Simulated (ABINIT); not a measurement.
# Ga2AsP (R3m) in ABINIT: effective masses with LDA

Aim: the effective masses of Ga2AsP with LDA.

All numbers are computed with ABINIT 10.8.3 (patched build); they aren't measurements. Logs are shortened: lines on timing, memory, paths and dates and some standing lists are left out, and cuts for length are marked. The log counts tension as positive stress, the text compression.

### Step 1. Starting point

The structure is trigonal, space group R3m (No. 160). Conventional cell: a = 3.930 Å, b = 3.930 Å, c = 19.252 Å, α = 90.00°, β = 90.00°, γ = 120.00°. As (site symmetry 3m) has 4 Ga at 2.42 to 2.45 Å as nearest neighbours. Around Ga (site symmetry 3m) lie 1 P at 2.36 Å and 3 As at 2.42 Å. Ga (site symmetry 3m) is surrounded by 3 P at 2.39 Å and 1 As at 2.45 Å. P (site symmetry 3m) is surrounded by 4 Ga at 2.36 to 2.39 Å.

The cell comes from a database or a generator and needn't be the stable form of this composition.

### Step 2. Effective masses, LDA

run.abi

```
# Datasets
ndtset 3

# Pseudopotentials
pp_dirpath "./"
pseudos "As.LDA_PW-JTH.xml, Ga.LDA_PW-JTH.xml, P.LDA_PW-JTH.xml"

# Structure
acell 6.806626324 6.806626324 6.806626324 Angstrom
rprim
     0.2887053504     0.1666841118     0.9427967053
    -0.2887053504     0.1666841118     0.9427967053
     0.0000000000    -0.3333682235     0.9427967053
ntypat 3
znucl 33 31 15
natom 4
typat 1 2 2 3
xred
   0.8750665300   0.8750665300   0.8750665300
   0.4975089600   0.4975089600   0.4975089600
   0.0024443000   0.0024443000   0.0024443000
   0.3749802200   0.3749802200   0.3749802200

# Plane-wave basis
ecut 15.0
pawecutdg 30.0

# Exchange and correlation
ixc 7

# Bands and occupations
occopt 1

# SCF cycle
nstep 80
diemac 6.0

# Output
iomode 3
prteig 0
prtebands 0

# Dataset 1: ground state
kptopt1 1
ngkpt1 6 6 6
nshiftk1 1
shiftk1 0.0 0.0 0.0
nband1 23
tolvrs1 1.0e-11
prtden1 1
prtwf1 0

# Datasets 2 and 3: the band edges
kptopt2 0
nkpt2 1
kpt2
  0.0 0.0 0.0
istwfk2 1*1
nband2 28
getden2 1
kptopt3 0
nkpt3 1
kpt3
  0.0 0.0 0.0
istwfk3 1*1
nband3 28
getden3 1

# Dataset 2: bands at fixed density
iscf2 -2
nbdbuf2 2
tolwfr2 1.0e-20
nstep2 200

# Dataset 3: effective masses
iscf3 -3
getwfk3 2
rfelfd3 2
rfdir3 1 1 1
nqpt3 1
qpt3 0.0 0.0 0.0
tolwfr3 1.0e-20
nbdbuf3 2
nstep3 200
efmas3 1
efmas_bands3 22 24
efmas_calc_dirs3 1
efmas_n_dirs3 5
efmas_dirs3
  1 0 0
  0 1 0
  0 0 1
  1 1 0
  1 1 1
efmas_ntheta3 60
prtwf3 0
prtden3 0
prtpot3 0
```

Potentials or basis: JTH PAW LDA v2.0.

On the command line:

```
abinit run.abi > log 2>&1
```

run.abo:

```text
.Version 10.8.3 of ABINIT
 DATASET    1 : space group R3 m (#160); Bravais hR (rhombohedral)
================================================================================
 Values of the parameters that define the memory need for DATASET  1.
     intxc =       0    ionmov =       0      iscf =      17    lmnmax =      18
     lnmax =       6     mgfft =      48  mpssoang =       3    mqgrid =    3001
     natom =       4  nloc_mem =       2    nspden =       1   nspinor =       1
    nsppol =       1      nsym =       6    n1xccc =       1    ntypat =       3
    occopt =       1   xclevel =       1
       mpw =        1625          nfft =      110592          nkpt =          32
 PAW method is used; the additional fine FFT grid is defined by:
   mgfftf=        64    nfftf =    262144
================================================================================
================================================================================

 DATASET    2 : space group R3 m (#160); Bravais hR (rhombohedral)
================================================================================
 Values of the parameters that define the memory need for DATASET  2.
     intxc =       0    ionmov =       0      iscf =      -2    lmnmax =      18
     lnmax =       6     mgfft =      48  mpssoang =       3    mqgrid =    3001
     natom =       4  nloc_mem =       2    nspden =       1   nspinor =       1
    nsppol =       1      nsym =       6    n1xccc =       1    ntypat =       3
    occopt =       1   xclevel =       1
       mpw =        1617          nfft =      110592          nkpt =           1
 PAW method is used; the additional fine FFT grid is defined by:
   mgfftf=        64    nfftf =    262144
================================================================================
================================================================================

 DATASET    3 : space group R3 m (#160); Bravais hR (rhombohedral)
================================================================================
 Values of the parameters that define the memory need for DATASET  3 (RF).
     intxc =       0      iscf =      -3    lmnmax =      18     lnmax =       6
     mgfft =      48  mpssoang =       3    mqgrid =    3001     natom =       4
  nloc_mem =       2    nspden =       1   nspinor =       1    nsppol =       1
      nsym =       6    n1xccc =       1    ntypat =       3    occopt =       1
   xclevel =       1
      nfft =      110592          nkpt =           1
================================================================================
================================================================================

--------------------------------------------------------------------------------
------------- Echo of variables that govern the present computation ------------
--------------------------------------------------------------------------------
 -outvars: echo values of preprocessed input variables --------
            acell      1.2862659594E+01  1.2862659594E+01  1.2862659594E+01 Bohr
              amu      7.49215900E+01  6.97230000E+01  3.09737620E+01
           diemac      6.00000000E+00
             ecut      1.50000000E+01 Hartree
           getden1          0
           getden2          1
           getden3          1
           getwfk1          0
           getwfk2          0
           getwfk3          2
             iscf1         17
             iscf2         -2
             iscf3         -3
              ixc           7
           jdtset        1    2    3
           kptopt1          1
           kptopt2          0
           kptopt3          0
         kptrlatt        6    0    0      0    6    0      0    0    6
          kptrlen1     4.45622237E+01
          kptrlen2     3.00000000E+01
          kptrlen3     3.00000000E+01
            natom           4
            nband1         23
            nband2         28
            nband3         28
           nbdbuf1          0
           nbdbuf2          2
           nbdbuf3          2
           ndtset           3
            ngfft          48      48      48
          ngfftdg          64      64      64
             nkpt1         32
             nkpt2          1
             nkpt3          1
             nqpt1          0
             nqpt2          0
             nqpt3          1
            nstep1         80
            nstep2        200
            nstep3        200
             nsym           6
           ntypat           3
        optdriver1          0
        optdriver2          0
        optdriver3          1
        pawecutdg      3.00000000E+01 Hartree
[... 367 lines left out ...]
 length scales= 12.862659593754 12.862659593754 12.862659593754 bohr
              =  6.806626324000  6.806626324000  6.806626324000 angstroms
 Eigenvalues (hartree) for nkpt=   1  k points:
 kpt#   1, nband= 28, wtk=  1.00000, kpt=  0.0000  0.0000  0.0000 (reduced coord)
  -1.11646   -1.11628   -1.11628   -1.11595   -1.11595   -0.37626   -0.37405   -0.37405
  -0.37149   -0.37149   -0.37049   -0.36866   -0.36866   -0.36603   -0.36603   -0.29328
  -0.22180   -0.07458    0.12702    0.12702    0.17087    0.17457    0.17457    0.20353
   0.21422    0.30707    0.30707    0.31036
[... 4 lines left out ...]
--- !DatasetInfo
iteration_state: {dtset: 3, }
dimensions: {natom: 4, nkpt: 1, mband: 28, nsppol: 1, nspinor: 1, nspden: 1, mpw: 1617, }
cutoff_energies: {ecut:  15.0, pawecutdg:  30.0, }
electrons: {nelect:   4.60000000E+01, charge:   0.00000000E+00, occopt:   1.00000000E+00, tsmear:   1.00000000E-02, }
meta: {optdriver: 1, rfelfd: 2, }
...

 mkfilename : getwfk/=0, take file _WFK from output of DATASET   2.

 mkfilename : getden/=0, take file _DEN from output of DATASET   1.

 Exchange-correlation functional for the present dataset will be:
  LDA: Perdew-Wang 92 LSD fit to Ceperley-Alder data - ixc=7
  J.P.Perdew and Y.Wang, PRB 45, 13244 (1992)

 Real(R)+Recip(G) space primitive vectors, cartesian coordinates (Bohr,Bohr^-1):
 R(1)=  3.7135186  2.1440010 12.1268731  G(1)=  0.1346432  0.0777363  0.0274872
 R(2)= -3.7135186  2.1440010 12.1268731  G(2)= -0.1346432  0.0777363  0.0274872
 R(3)=  0.0000000 -4.2880020 12.1268731  G(3)=  0.0000000 -0.1554726  0.0274872
 Unit cell volume ucvol=  5.7930953E+02 bohr^3
 Angles (23,13,12)=  3.35609262E+01  3.35609262E+01  3.35609262E+01 degrees
 setup1 : take into account q-point for computing boxcut.

 Coarse grid specifications (used for wave-functions):

 getcut: wavevector=  0.0000  0.0000  0.0000  ngfft=  48  48  48
         ecut(hartree)=     15.000   => boxcut(ratio)=   2.14042

 Fine grid specifications (used for densities):

 getcut: wavevector=  0.0000  0.0000  0.0000  ngfft=  64  64  64
         ecut(hartree)=     30.000   => boxcut(ratio)=   2.01851
--------------------------------------------------------------------------------

 ==>  initialize data related to q vector <==

 The list of irreducible perturbations for this q vector is:
    1)    idir= 1    ipert=   5
    2)    idir= 2    ipert=   5
    3)    idir= 3    ipert=   5

================================================================================
[... 163 lines left out ...]
 2DEtotal=   -0.9238635371E+02 Ha. Also 2DEtotal=   -0.251396075461E+04 eV
    (  non-var. 2DEtotal :   -9.2386353709E+01 Ha)

 CALCULATION OF EFFECTIVE MASSES
 NOTE : Additional infos (eff. mass eigenvalues, eigenvectors and, if degenerate, average mass) are available in stdout.

 COMMENTS:
 - At k-point ( 0.000, 0.000, 0.000), bands    22 through    23
   are DEGENERATE (effective mass tensor is therefore not defined).
   See Section IIIB Eqs. (67)-(70) and Appendix E of PRB 93 205147 (2016).
 - Angular average effective mass for Frohlich model is to be averaged over degenerate bands. See later.
 - Associated theta integrals calculated with ntheta=     60 points.

 K-point ( 0.000, 0.000, 0.000) | band =    22
 Transport equivalent effective mass tensor:
             -0.0493474026              0.0000000000              0.0000000005
              0.0000000000             -0.0493461451              0.0001411108
              0.0000000005              0.0001411108             -0.9417454249
 Transport equivalent effective mass tensor eigenvalues:
             -0.9417454472             -0.0493474026             -0.0493461228
 Angular average effective mass 1/(<1/m>)=  -0.0651394085
 Angular average effective mass for Frohlich model (<m**0.5>)**2=  -0.0843368127
 Effective masses along directions: (cart. coord. / red. coord. -> eff. mass)
    1:   1.000000  0.000000  0.000000 /   0.707107 -0.707107  0.000000 ->  -0.0446203795
    2:   0.000000  1.000000  0.000000 /   0.408248  0.408248 -0.816497 ->  -0.0446203795
    3:   0.000000  0.000000  1.000000 /   0.577350  0.577350  0.577350 ->  -0.8908633222
    4:   0.707107  0.707107  0.000000 /   0.788675 -0.211325 -0.577350 ->  -0.0446203795
    5:   0.577350  0.577350  0.577350 /   0.807243  0.473875  0.351854 ->  -0.0682390666

 K-point ( 0.000, 0.000, 0.000) | band =    23
 Transport equivalent effective mass tensor:
             -1.9240064569             -0.0000000008              0.0000000037
             -0.0000000008             -1.9250671325             -0.0002981919
              0.0000000037             -0.0002981919             -7.3364932348
 Transport equivalent effective mass tensor eigenvalues:
             -7.3364932512             -1.9250671161             -1.9240064569
 Angular average effective mass 1/(<1/m>)=  -0.5910153341
 Angular average effective mass for Frohlich model (<m**0.5>)**2=  -0.6814604109
 Effective masses along directions: (cart. coord. / red. coord. -> eff. mass)
    1:   1.000000  0.000000  0.000000 /   0.707107 -0.707107  0.000000 ->  -0.4921866951
    2:   0.000000  1.000000  0.000000 /   0.408248  0.408248 -0.816497 ->  -0.4921866946
    3:   0.000000  0.000000  1.000000 /   0.577350  0.577350  0.577350 ->  -0.8908633223
    4:   0.707107  0.707107  0.000000 /   0.788675 -0.211325 -0.577350 ->  -0.4921866945
    5:   0.577350  0.577350  0.577350 /   0.807243  0.473875  0.351854 ->  -0.4185271633

 Angular average effective mass for Frohlich model, averaged over degenerate bands.
 Value of     (<<m**0.5>>)**2 =     3.113161E-01
 Absolute Value of <<m**0.5>> =     5.579571E-01

 K-point ( 0.000, 0.000, 0.000) | band =    24
 Effective mass tensor:
              0.0574141854             -0.0000000000             -0.0000000000
             -0.0000000000              0.0574141854             -0.0000000000
             -0.0000000000             -0.0000000000              0.0631892978
 Effective mass tensor eigenvalues:
              0.0574141854              0.0574141854              0.0631892978
 Angular average effective mass 1/(<1/m>)=   0.0592182463
 Angular average effective mass for Frohlich model (<m**0.5>)**2=   0.0592539024
 Effective masses along directions: (cart. coord. / red. coord. -> eff. mass)
    1:   1.000000  0.000000  0.000000 /   0.707107 -0.707107  0.000000 ->   0.0574141854
    2:   0.000000  1.000000  0.000000 /   0.408248  0.408248 -0.816497 ->   0.0574141854
    3:   0.000000  0.000000  1.000000 /   0.577350  0.577350  0.577350 ->   0.0631892978
    4:   0.707107  0.707107  0.000000 /   0.788675 -0.211325 -0.577350 ->   0.0574141854
    5:   0.577350  0.577350  0.577350 /   0.807243  0.473875  0.351854 ->   0.0592182463

 END OF EFFECTIVE MASSES SECTION

================================================================================

 ---- first-order wavefunction calculations are completed ----

 respfn : d/dk was computed, but no 2DTE, so no DDB output.

== END DATASET(S) ==============================================================
================================================================================

 -outvars: echo values of variables after computation  --------
            acell      1.2862659594E+01  1.2862659594E+01  1.2862659594E+01 Bohr
           etotal1    -2.7949426934E+02
           etotal3    -9.2386353708E+01
            fcart1    -5.5221727668E-20 -3.3028275074E-20  6.8144870054E-05
                       4.8991873405E-20  1.2102659402E-19  3.5623038288E-04
                      -3.5180149106E-20 -9.2363711043E-20 -2.8547761474E-04
                       4.1410003369E-20  4.3653920986E-21 -1.3889763820E-04
            rprim      2.8870535040E-01  1.6668411180E-01  9.4279670530E-01
                      -2.8870535040E-01  1.6668411180E-01  9.4279670530E-01
                       0.0000000000E+00 -3.3336822350E-01  9.4279670530E-01
           strten1     8.8680052959E-05  8.8680053318E-05  9.2563503571E-05
                      -3.2509663103E-13  0.0000000000E+00  0.0000000000E+00
           xangst      3.3098025075E-16  5.9562501075E-10  1.6846601112E+01
                       1.6402283337E-17  3.3863575588E-10  9.5779403182E+00
                      -5.9797396372E-20  1.6637427249E-12  4.7057161583E-02
                      -2.6150864271E-17  2.5523504815E-10  7.2190421810E+00
             xred      8.7506653000E-01  8.7506653000E-01  8.7506653000E-01
                       4.9750896000E-01  4.9750896000E-01  4.9750896000E-01
                       2.4443000000E-03  2.4443000000E-03  2.4443000000E-03
                       3.7498022000E-01  3.7498022000E-01  3.7498022000E-01
 Calculation completed.
```

It took 2.4 min on 1 thread of Arm Neoverse V1, shared host; peak memory 0.19 GiB.

Results:

```yaml
Free_energy: -7605.4265 eV
Largest_force: 0.018 eV/Å
```

Forces in eV/Å, atoms in the order of the input:
```
As   0.000  0.000  0.004
Ga   0.000  0.000  0.018
Ga   0.000  0.000 -0.015
P    0.000  0.000 -0.007
```

Effective masses (electron masses):
| k point | band | state | eigenvalues of the tensor | along 100, 010, 001, 110, 111 |
| --- | --- | --- | --- | --- |
| (0.00, 0.00, 0.00) | 22 | filled | - | -0.045, -0.045, -0.891, -0.045, -0.068 |
| (0.00, 0.00, 0.00) | 23 | filled | - | -0.492, -0.492, -0.891, -0.492, -0.418 |
| (0.00, 0.00, 0.00) | 24 | empty | 0.057, 0.057, 0.063 | 0.057, 0.057, 0.063, 0.057, 0.059 |
